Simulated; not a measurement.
CdPtF6, settings compared

Input:

```yaml
crystal:
  lattice:
    - [5.13932, 0.0, 0.0]
    - [-2.56966, 4.450784, 0.0]
    - [-2.56966, 1.483595, 4.894635]
  atoms:
    - { symbol: F, position: [0.248, 0.085, 0.787] }
    - { symbol: F, position: [0.915, 0.376, 0.787] }
    - { symbol: F, position: [0.624, 0.752, 0.787] }
    - { symbol: F, position: [0.752, 0.915, 0.213] }
    - { symbol: F, position: [0.085, 0.624, 0.213] }
    - { symbol: F, position: [0.376, 0.248, 0.213] }
    - { symbol: Cd, position: [0.5, 0.5, 0.5] }
    - { symbol: Pt, position: [0.0, 0.0, 0.0] }
  symmetry: { tolerance: 0.0003 }
kpoints:
  mp_grid: { grid: [4, 4, 4], shift: [0, 0, 0] }
magnetization:
  spin_polarized: false
scf:
  occupations: { method: fermi_dirac, width: 0.0119 }
hamiltonian:
  pseudopotentials: { kind: paw }
  xc: r2scan
basis:
  ecutwfc: 500
output:
  forces: true
  stress: true
  eigenvalues: true
```

The command:

```bash
dft run input.yaml --threads 1 --pin off --max-ram 2560MiB --backend cpu --events-out ev --progress --plain --runs-dir out
```

Origin of the cell: a database entry, scaled a little.

Output of this run (shortened):

```
Warning: crystal.lattice misses the space group found at crystal.symmetry.tolerance 3.0e-4 in a digit that the deck types, which is why this is a warning: making the lattice exact moves one o […]
Pseudopotentials: kind: paw
Pseudopotential: F, paw, valence charge 7, recommended cutoff 500 eV (meta_gga), F.paw
Pseudopotential: Cd, paw, valence charge 20, recommended cutoff 500 eV (meta_gga), Cd.paw
Pseudopotential: Pt, paw, valence charge 18, recommended cutoff 500 eV (meta_gga), Pt.paw
Functional definition: r2SCAN
  exchange = r2scan_x(k0 = k0, k1 = k1, a1 = a1)
  correlation = r2scan_c
Crystal: 8 atoms, lattice volume = 111.960 Å³
Basis set: ecut = 500 eV, 2855 PW (Γ), exchange–correlation on 160×160×180 points (64 copies of the dense FFT grid, shifted against one another)
Bands: 48, of which v1, the nominal top of the filled ones, is band 40 counted from 1 (39 counted from 0)
[… 12 lines left out …]
Initial density: superposition of atomic densities (neutral atoms: chi_scale 0, normalization atom), corrected by the library's trained network
Functional: x = r2scan, c = r2scan; τ floored in thin density (d = 2e-4 eV/Å³)
SCF iter   1: F=—  HF=-25661.192940 eV  Δρ=1.06e-2  dr2=8.63e-2  dr2_τ=4.54e-1
SCF iter   2: F=—  HF=-25661.291229 eV  Δρ=5.02e-3  dr2=9.39e-3  dr2_τ=4.34e-3  defer=38
SCF iter   3: F=—  HF=-25661.293519 eV  Δρ=2.26e-3  dr2=2.77e-3  dr2_τ=5.31e-4  defer=24
SCF iter   4: F=—  HF=-25661.293684 eV  Δρ=2.77e-4  dr2=4.97e-5  dr2_τ=1.33e-5  defer=24
SCF iter   5: F=—  HF=-25661.293908 eV  Δρ=7.25e-5  dr2=5.45e-6  dr2_τ=9.64e-7  defer=24
SCF iter   6: F=—  HF=-25661.293912 eV  Δρ=1.84e-5  dr2=3.70e-7  dr2_τ=2.59e-8  defer=24
SCF iter   7: F=-25661.293912 eV  HF=-25661.293912 eV  Δρ=5.34e-6  dr2=3.16e-8  dr2_τ=2.97e-9
SCF 1 converged in 7 iterations: F = -25661.293912 eV  dr2 = 3.16e-8
SCF converged after 7 iterations
Free energy (F): -25661.293912 eV
Harris-Foulkes:  -25661.293912 eV  (|F-HF|=3.76e-9)
Internal energy: -25661.293912 eV  (E = F + TS)
E sigma→0 (E₀):  -25661.293912 eV
Fermi energy:    5.951689 eV
--- Per-component energies (eV) ---
  E_band       = -1249.772144
  E_kinetic    = 2383.666684
  E_local      = -10285.892269  (includes V_loc(G=0)·N_el)
  E_nonlocal   = 678.402874
  E_hartree    = 4216.791517
  E_xc         = -888.231481
  E_vxc        = -1270.275958  (∫ρ·V_xc dr)
  E_paw        = -14805.938042  (= ΣΔE_a)
  E_vpaw       = -1277.521104  (= ΣTr[D̂ρ^β])
  E_aug_tail   = 0.006326  (compensation charges beyond the density's cutoff)
  E_vtau       = 88.255387  (kinetic-family band-sum trace: ∫τ·v_τ [+ j·A + Jᵃ·Aᵃ] dr)
  E_ewald      = -6959.114907
  E_core_change = -0.984614  (= ΣΔE_core)
  E_smearing   = -0.000000  (= −TS)
  Σ components = -25661.293912   (vs F -25661.293912, Δ=0.00e0)
--- Forces (eV/Å), atoms counted from 1 ---
  atom   1  F      0.440410    -0.103612    -0.645836
  atom   2  F     -0.130475     0.433212    -0.645836
  atom   3  F     -0.309935    -0.329601    -0.645836
  atom   4  F     -0.440410     0.103612     0.645836
  atom   5  F      0.130475    -0.433212     0.645836
  atom   6  F      0.309935     0.329601     0.645836
  atom   7  Cd     0.000000    -0.000000     0.000000
  atom   8  Pt     0.000000     0.000000     0.000000
  max |Σ_I F_I| component: 5.55e-17 eV/Å
--- Stress (GPa, compression-positive) ---
        4.316768       0.000001      -0.000000
       -0.000001       4.316768       0.000000
        0.000000       0.000000       4.744442
  P = ⅓ Tr σ = 4.4593 GPa (44.593 kbar)
```

The same input was run again with these changes:

1. `scf.n_extra_bands` default → 8; `scf.mixing.algorithm` default → broyden; `scf.mixing.beta` default → 0.9; `scf.mixing.ndim` default → 4; `scf.occupations.width` 0.0119 → default; `scf.occupations.method` fermi_dirac → tetrahedron
2. `basis.ecutwfc` 500 → "300 eV"
3. `scf.occupations.width` 0.0119 → default; `scf.occupations.method` fermi_dirac → tetrahedron
4. `hamiltonian.hubbard` default → { sites: [{ species: Pt, l: d, u_eff: 3.0 }], double_counting: fll }; `scf.algorithm` default → density_mixing; `scf.mixing.preconditioner` default → none

```csv
run,end,SCF iterations,P (GPa),max force component (eV/Å),gap on mesh (eV),moment (μB),ΔE(σ→0) (meV/atom)
base,converged,7,4.46,0.646,2.88,–,0
1,converged,7,4.46,0.646,2.88,–,0.00
2,converged,8,3.14,0.545,2.87,–,486.78
3,converged,7,4.46,0.646,2.88,–,0.00
4,converged,9,4.55,0.672,3.61,–,–
```

Energies are compared only where functional, datasets, charge and starting cell are the same.

Not properties of the system: run 2 (too coarse or loose: `basis.ecutwfc` = "300 eV").

Caveats of the base run: no spin-orbit coupling, though heavy elements are present.

Run 1: forces and stress under tetrahedra may miss the slope of the energy.
Run 2: the cutoff lies below the datasets' advice.
Run 3: forces and stress under tetrahedra may miss the slope of the energy.

The base run ran for 12 s on 1 thread of Arm Neoverse V1 (shared host), peak memory 0.71 GiB, from the program's own first density.
